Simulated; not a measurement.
**TaRu: convergence with n extra bands**

The system is TaRu.

```
CELL_PARAMETERS angstrom
3.18700 0.00000 0.00000
0.00000 3.18700 0.00000
0.00000 0.00000 3.18700
ATOMIC_POSITIONS crystal
Ta 0.48230 0.48627 0.51723
Ru 0.01790 0.99109 0.98333
```

The cell isn't the ideal one: atoms moved at random, drawn with an rms of 0.1 Å.

- Program: an electronic-structure code
- Task: convergence study
- Functional: PBE
- Potentials or basis: all-electron LAPW, scalar-relativistic
- Cutoff: 305 eV (chosen from the basis error)
- Basis error allowed: 0.001 eV/atom
- k mesh: 5 × 5 × 5
- Occupations: fermi-dirac, width 0.05 eV
- Spin: no spin polarisation

These are the settings of the first run; the series varies n extra bands, with any setting tied to it.

Hardware: 1 thread of Arm Neoverse V1 (shared host).

```csv
n extra bands,"energy less the tightest run, at zero smearing (meV/atom)",SCF cycles,CPU time (s),peak memory (GiB)
1,0.00,12,59,0.39
2,0.01,12,60,0.39
4,0.01,12,62,0.4
8,0.01,12,68,0.41
16,0.01,12,91,0.44
32,0.00,12,120,0.51
```

Against the tightest run, the energy stays within 1 meV/atom from 1 on. The tightest run that finished is the yardstick and may itself not be fully converged.

Caveat, for the tightest run too: the k mesh is coarse (spacing up to 0.39 Å⁻¹), so the values aren't converged; the k mesh is thin for a metal, which can move the energy by tens of meV per atom. Spin-orbit coupling is left out, which matters for the levels of Ta.
